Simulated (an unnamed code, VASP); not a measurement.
## CuO, level by level in two programs

```xyz
4
Lattice="2.3602 -1.7247 0.0000 2.3602 1.7247 0.0000 -0.8662 0.0000 5.0929" Properties=species:S:1:pos:R:3 pbc="T T T"
Cu    1.1801    0.8513    0.0000
Cu    0.7470   -0.8513    2.5465
O     2.0861   -0.2860    1.2921
O     1.6530    0.2860    3.8386
```

Change from the starting cell: volume scaled by 1.02.

Single points on this cell with VASP 6.6.1 and the unnamed code. Each row is one pair of runs. Alike in all rows: spin: off; k mesh: 10 × 10 × 5; smearing: fermi-dirac, width 0.05 eV; VASP's potentials, cutoff: VASP PAW PBE potentials, release 64 (Cu, O), 520 eV.

```tsv
level	unnamed code's potentials, cutoff	gap on the k mesh at the Fermi level (eV), VASP	gap on the k mesh at the Fermi level (eV), the unnamed code	pressure (GPa), VASP	pressure (GPa), the unnamed code	largest component of the traceless stress (GPa), VASP	largest component of the traceless stress (GPa), the unnamed code
PBE	unnamed-code PAW, 420 eV	none	none	2.8	2.2	1.37	1.74
PBE	PseudoDojo standard (PBE files), 1252 eV	none	none	2.8	2.0	1.37	1.86
PBE	unnamed-code NC, 1252 eV	none	none	2.8	2.2	1.37	1.70
```

Pressure (GPa): the two programs differ by at most 0.78; largest component of the traceless stress (GPa): the two programs differ by at most 0.49.

A gap of «none» marks a metal or a gap that the smearing closes.

Caveats: the run has no spin polarisation (some rows); semilocal functionals often make such compounds metallic where correlation or magnetic order opens a gap, which also shifts bond lengths (some rows); the pressure holds a Pulay correction of +0.7 GPa for the finite cutoff (unnamed code).

Wall times: PBE single point in the unnamed code (3 runs), 8.5 to 31 s each on 2 threads. They ran on various Arm Neoverse and Intel Xeon processors. The hosts were shared with other jobs. The unnamed code was a development build.
